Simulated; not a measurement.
The system is YbSi2.

```
Yb Si
1.0
     3.77100    0.00000    0.00000
    -1.88550    3.26578    0.00000
     0.00000    0.00000    4.09800
Yb Si
1 2
Direct
  0.00000 0.00000 0.00000
  0.66667 0.33333 0.50000
  0.33333 0.66667 0.50000
```

Base run:

* Program: an electronic-structure code
* Functional: PBEsol
* Potentials or basis: built-in PAW
* Cutoff: 420 eV (not typed: the program's choice for these potentials)
* k mesh: 8 × 8 × 7
* Occupations: fermi-dirac, width 0.05 eV
* Spin: collinear spin, ferromagnetic start
* Starting moments: [1.0, 0.0, 0.0] μB
* Hubbard terms: Yb f U = 8 eV

Its results: band gap on the k mesh none (metal or under the smearing width); pressure 14.8 GPa; net moment 0.00 μB per cell.

Q: The run is repeated on the same cell with these changes: hubbard terms from Yb f U = 8 eV to Yb f U = 1 eV. What comes out?

A: Band gap on the k mesh none (metal or under the smearing width); pressure 11.7 GPa; net moment 0.00 μB per cell.

Caveats: the magnetic or orbital state may not be the lowest; spin-orbit coupling is left out, which moves the levels of the heavy elements; the PAW data sets come from PBE, with cores solved anew for the run's functional, which leaves a small shift of forces and pressure; the starting moments weren't kept (some runs).

Timing: of two timed runs behind this (inputs of 3 atoms), the shorter took 30 s of wall time and the longer 2.9 min, on 2 threads of Intel Xeon at 2.5 GHz (Skylake/Cascade Lake). Launch command: `dft run input.yaml --threads 2 --pin off --max-ram 5632MiB --backend cpu --events-out ev --progress --plain --runs-dir out`. The hosts were shared, so the times are rough. The program was a development build.
